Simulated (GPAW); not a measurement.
A run of GPAW 26.7.0 is set up as follows.

Contents of run.py:

```python
from ase.eos import EquationOfState
from ase.io import Trajectory, read
from ase.units import GPa
from gpaw import GPAW, PW

atoms = read('Sr3SnO.cif')

traj = Trajectory('eos.traj', 'w')
volumes, energies = [], []
for x in [0.94, 0.96, 0.98, 1.0, 1.02, 1.04, 1.06]:
    a = atoms.copy()
    a.set_cell(atoms.cell * x**(1 / 3), scale_atoms=True)
    calc = GPAW(mode=PW(800),
                xc='MGGA_X_TASK+LDA_C_PW',
                kpts={'size': (4, 4, 4), 'gamma': True},
                occupations={'name': 'fermi-dirac', 'width': 0.05},
                nbands=41,
                convergence={'density': 1e-05, 'energy': 1e-05},
                maxiter=150,
                txt=f'eos-{x:.2f}.txt')
    a.calc = calc
    energies.append(a.get_potential_energy(force_consistent=True))
    volumes.append(a.get_volume())
    p = -a.get_stress()[:3].mean() / GPa
    calc.write(f'eos-{x:.2f}.gpw')
    traj.write(a)
    print(f'{x:.2f} {volumes[-1]:10.4f} A^3 {energies[-1]:14.6f} eV {p:9.3f} GPa', flush=True)

v0, e0, B = EquationOfState(volumes, energies, eos='birchmurnaghan').fit()
print(f'V0 = {v0:.4f} A^3, E0 = {e0:.6f} eV, B0 = {B / GPa:.2f} GPa')
```

File Sr3SnO.cif:

```cif
data_Sr3SnO
_cell_length_a 5.12000000
_cell_length_b 5.12000000
_cell_length_c 5.12000000
_cell_angle_alpha 90.00000000
_cell_angle_beta 90.00000000
_cell_angle_gamma 90.00000000
_space_group_name_H-M_alt 'Pm-3m'
_space_group_name_Hall '-P 4 2 3'
_space_group_IT_number 221
loop_
_space_group_symop_operation_xyz
'x,y,z'
'-x,-y,-z'
'-y,x,z'
'y,-x,-z'
'-x,-y,z'
'x,y,-z'
'y,-x,z'
'-y,x,-z'
'x,-y,-z'
'-x,y,z'
'-y,-x,-z'
'y,x,z'
'-x,y,-z'
'x,-y,z'
'y,x,-z'
'-y,-x,z'
'z,x,y'
'-z,-x,-y'
'z,-y,x'
'-z,y,-x'
'z,-x,-y'
'-z,x,y'
'z,y,-x'
'-z,-y,x'
'-z,x,-y'
'z,-x,y'
'-z,-y,-x'
'z,y,x'
'-z,-x,y'
'z,x,-y'
'-z,y,x'
'z,-y,-x'
'y,z,x'
'-y,-z,-x'
'x,z,-y'
'-x,-z,y'
'-y,z,-x'
'y,-z,x'
'-x,z,y'
'x,-z,-y'
'-y,-z,x'
'y,z,-x'
'-x,-z,-y'
'x,z,y'
'y,-z,-x'
'-y,z,x'
'x,-z,y'
'-x,z,-y'
loop_
_atom_site_label
_atom_site_type_symbol
_atom_site_symmetry_multiplicity
_atom_site_Wyckoff_symbol
_atom_site_fract_x
_atom_site_fract_y
_atom_site_fract_z
_atom_site_occupancy
Sn1 Sn 1 a 0.0000000000 0.0000000000 0.0000000000 1
Sr1 Sr 3 c 0.5000000000 0.5000000000 0.0000000000 1
O1 O 1 b 0.5000000000 0.5000000000 0.5000000000 1
```

Potentials or basis: GPAW PAW data sets (gpaw-data 1.2.1), pw.

The run is started by

```sh
$ OMP_NUM_THREADS=1 python run.py
```

(1) What does it give for the equilibrium volume?

(2) Estimate the bulk modulus.

## Answers

(1) 31.08 Å³/atom (rough: see the caveat).

(2) 36 GPa (rough).

Caveat: the minimum lies near or beyond the end of the volumes run; the PAW data sets were made with another functional, which shifts forces and pressure a little.

Run time: the TASK equation of state behind this (5 atoms in its input) took 16 min (wall time) on one thread of Intel Xeon Platinum 8488C (Sapphire Rapids). The host was shared with other jobs, which can slow a run.
